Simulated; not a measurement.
# ScPd3: further runs on the relaxed cell

One table from this session's results is given with a row withheld; the runs are named, their logs left out.

Computed with an electronic-structure code (DFT PBEsol, scalar-relativistic, plane waves, PAW, unless a step's input says otherwise).

1 further run of the same task is left out (set aside as unsound or not needed).

**The starting structure**

The structure is cubic, space group Pm-3m (No. 221). Conventional cell: a = 3.943 Å, b = 3.943 Å, c = 3.943 Å, α = 90.00°, β = 90.00°, γ = 90.00°. Sc (site symmetry m-3m) has 12 Pd at 2.79 Å in its first shell of neighbours. Pd (site symmetry 4/mmm) is surrounded by 4 Sc at 2.79 Å and 8 Pd at 2.79 Å.

Coordinates:

```xyz
4
Lattice="3.9429 0.0000 0.0000 0.0000 3.9429 0.0000 0.0000 0.0000 3.9429" Properties=species:S:1:pos:R:3 pbc="T T T"
Sc    0.0000    0.0000    0.0000
Pd    0.0000    1.9714    1.9714
Pd    1.9714    0.0000    1.9714
Pd    1.9714    1.9714    0.0000
```

It is the result of an earlier relaxation at this level (volume 15.32 Å³/atom; gap on the mesh: none (metal)).

The first run:

The input, input.yaml:

```yaml
crystal:
  lattice:
    - [3.9428837574, 0.0, 0.0]
    - [0.0, 3.9428837574, 0.0]
    - [0.0, 0.0, 3.9428837574]
  atoms:
    - { symbol: Sc, position: [0.0, 0.0, 0.0] }
    - { symbol: Pd, position: [0.0, 0.5, 0.5] }
    - { symbol: Pd, position: [0.5, 0.0, 0.5] }
    - { symbol: Pd, position: [0.5, 0.5, 0.0] }
basis:
  ecutwfc: 420
kpoints:
  mp_grid: { grid: [10, 10, 10] }
  band_path:
    path:
      - [[0.0, 0.0, 0.0], [0.0, 0.5, 0.0], [0.5, 0.5, 0.0], [0.0, 0.0, 0.0], [0.5, 0.5, 0.5], [0.0, 0.5, 0.0]]
      - [[0.5, 0.5, 0.5], [0.5, 0.5, 0.0]]
    npoints: 14
hamiltonian:
  xc: pbesol
scf:
  occupations: { method: gaussian, width: 0.1 }
  n_extra_bands: 10
output:
  forces: true
  stress: true
  eigenvalues: true
  populations: true
  dos: { projected: true, de: 0.02, nscf_kmesh: { grid: [15, 15, 15] } }
  bader: true
  write_density: true
  write_potential: true
  elf: true
  volumetric_format: npy
```

The run is started by

```console
$ dft run input.yaml --threads 1 --pin off --max-ram 2560MiB --backend cpu --events-out ev --progress --plain --runs-dir out
```

Steps of the session up to this table: Electronic structure at the relaxed geometry; The cell as listed, for comparison; Point at V/V0 = 0.97; The cell scaled to 1.03 of its volume; Volume × 0.94; Point at V/V0 = 1.06; The cell scaled to 0.91 of its volume; Point at V/V0 = 1.10; The cell scaled to 0.88 of its volume.

One of the session's tables, all rows but one given; the rest of the session is left out.

It belongs to the step «Energy against volume». 

| volume (Å³/atom) | energy above the lowest point (meV/atom) | pressure (GPa) |
| --- | --- | --- |
| 13.485 | 149.6 | 29.45 |
| 13.945 | 78.9 | 20.03 |
| 14.405 | ? | ? |
| 14.865 | 7.8 | 5.54 |
| 15.324 | 0.0 | 0.01 |
| 15.784 | 6.7 | -4.61 |
| 16.244 | 25.6 | -8.47 |
| 16.857 | 66.3 | -12.66 |

**Question.** Estimate the row for volume (Å³/atom) = 14.405.

Worked estimate for «energy above the lowest point (meV/atom)». A straight line through the neighbours (13.945, 78.9) and (14.865, 7.8) gives 78.9 + (7.8 − 78.9) × (14.405 − 13.945) / (14.865 − 13.945) = 43.4; a parabola fitted to 4 rows on both sides gives 32.9.

The run gave: energy above the lowest point (meV/atom): 33.0; pressure (GPa): 12.15. In «energy above the lowest point (meV/atom)» the line misses by +10.4 and the parabola by -0.1.

To keep in mind: The projections leave out shells that the potentials don't hold, such as empty d states.

Wall time of the runs with 4 atoms in the input, where recorded: PBEsol single point (9 runs), 5.9 to 43 s each; PBEsol cell relaxation, 41 s. They ran on one thread of Arm Neoverse V1. Each time covers all that its run computed. The hosts were shared, so the times are rough. The program was a development build.
